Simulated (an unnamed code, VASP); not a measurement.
CsH in VASP and in the unnamed code

```
Cs H
1.0
     0.00000    3.18800    3.18800
     3.18800    0.00000    3.18800
     3.18800    3.18800    0.00000
Cs H
1 1
Direct
  0.00000 0.00000 0.00000
  0.50000 0.50000 0.50000
```

Alike in both runs: functional PBE; k mesh 8 × 8 × 8; occupations fermi-dirac, width 0.02 eV; no spin polarisation.

The unnamed code relaxed the structure, and its values are those at the end. VASP's run is a single point on that final structure, the one shown.

|  | VASP | unnamed code |
| --- | --- | --- |
| version | VASP 6.6.1 | unnamed code |
| potentials or method | VASP PAW PBE potentials, release 64 (Cs_sv, H) | plane-wave PAW, scalar-relativistic |
| plane-wave cutoff (eV) | 520 | 420 |
| valence electrons in the cell | 10 | 10 |

VASP gave:

```
gap on the k mesh at the Fermi level (eV) : 2.31
pressure (GPa)                            : 0.3
```

What did the unnamed code give for the same quantities?

gap on the k mesh at the Fermi level (eV): 2.33; pressure (GPa): 0.3.

The unnamed code warned: «gradients_without_spin_orbit».

Caveats: spin-orbit coupling is left out, which moves the levels of the heavy elements. A k mesh can miss the band edges.

Cost of the runs:

|  | VASP | unnamed code |
| --- | --- | --- |
| wall time | not given | 2.6 s |
| run on | 1 core | 1 thread |
| processor | AMD EPYC 9R45 (Zen 5) | Intel Xeon Platinum 8375C (Ice Lake) |
| launch command | `mpirun -np 1 vasp_std > vasp.out` | `dft run input.yaml --threads 1 --pin off --max-ram 2560MiB --backend cpu --events-out ev --progress --plain --runs-dir out` |

Each run was timed once on a host shared with other jobs, which can slow it. The unnamed code's time covers its whole relaxation. The unnamed code was a development build. These times show the scale of the cost.
